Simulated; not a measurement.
Crystal: NbMoW.

```
CELL_PARAMETERS angstrom
0.00000 2.27316 6.80817
1.60428 0.00000 6.80817
1.60428 2.27316 0.00000
ATOMIC_POSITIONS crystal
W 0.66307 0.66307 0.33693
Mo 0.00325 0.00325 0.99675
Nb 0.33368 0.33368 0.66632
```

The cell comes from a database or a generator and needn't be the stable form of this composition.

Base run:

| Item | Value |
| --- | --- |
| Program | unnamed code |
| Functional | PBEsol |
| Potentials or basis | all-electron LAPW, scalar-relativistic |
| Cutoff | 253 eV |
| Density cutoff | 1013 eV |
| Basis error allowed | 0.002 eV/atom |
| k mesh | 10 × 10 × 10 |
| Occupations | fermi-dirac, width 0.05 eV |
| Spin | no spin polarisation |

Its results: pressure -7.1 GPa; largest force 0.174 eV/Å.

Q: The run is repeated on the same cell with these changes: functional from PBEsol to r2SCAN. What comes out?

A: Pressure -2.3 GPa; largest force 0.158 eV/Å.

Not every run made on this cell is shown here.

Wall times with 3 atoms in the input: PBEsol band structure, 2.1 min; r2SCAN band structure, 2.2 min. They ran on 2 threads of Arm Neoverse V2. Each time covers all that its run computed. The hosts were shared with other jobs. The program was a development build.
